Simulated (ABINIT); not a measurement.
Crystal: AgI (Iodargyrite).

```xyz
4
Lattice="4.5900 0.0000 0.0000 -2.2950 3.9751 0.0000 0.0000 0.0000 7.5200" Properties=species:S:1:pos:R:3 pbc="T T T"
I     0.0000    2.6500    3.7600
I     2.2950    1.3250    0.0000
Ag    0.0000    2.6500    0.9776
Ag    2.2950    1.3250    4.7376
```

Base run:

```yaml
Program: ABINIT 10.8.3 (patched build)
Functional: PBE
Potentials_or_basis: JTH PAW PBE v2.0
Cutoff: 463 eV
k_mesh: 7 × 7 × 4
Occupations: fermi-dirac, width 0.05 eV
Spin: no spin polarisation
```

Its results: band gap on the k mesh 1.38 eV, direct; pressure 2.1 GPa; largest force 0.089 eV/Å.

Question: After a change of settings the same cell gave: band gap on the k mesh 1.10 eV, direct; pressure -2.2 GPa; largest force 0.083 eV/Å. Which change was it?
A. functional from PBE to PBEsol; potentials or basis from JTH PAW PBE v2.0 to PseudoDojo NC SR PBEsol v0.4.1 standard; cutoff from 463 eV to 1116 eV; valence electrons from 36 to 52
B. functional from PBE to r2SCAN; cutoff from 463 eV to 544 eV; fine-grid cutoff from 925.187 eV to 1088.46 eV
C. functional from PBE to LDA; potentials or basis from JTH PAW PBE v2.0 to JTH PAW LDA v2.0

Answer: C.

Caveats: spin-orbit coupling is left out, which moves the levels of the heavy elements.

Wall-clock times with 4 atoms in the input: LDA band structure, 42 s; PBE band structure, 44 s; r2SCAN band structure, 2.5 min; PBEsol band structure, 5 min. They ran on 4 MPI ranks of Arm Neoverse V1. Launch command: `mpirun --bind-to none -np 4 abinit run.abi > log 2>&1`. This isn't a like-for-like benchmark. The hosts were shared, so the times are rough.
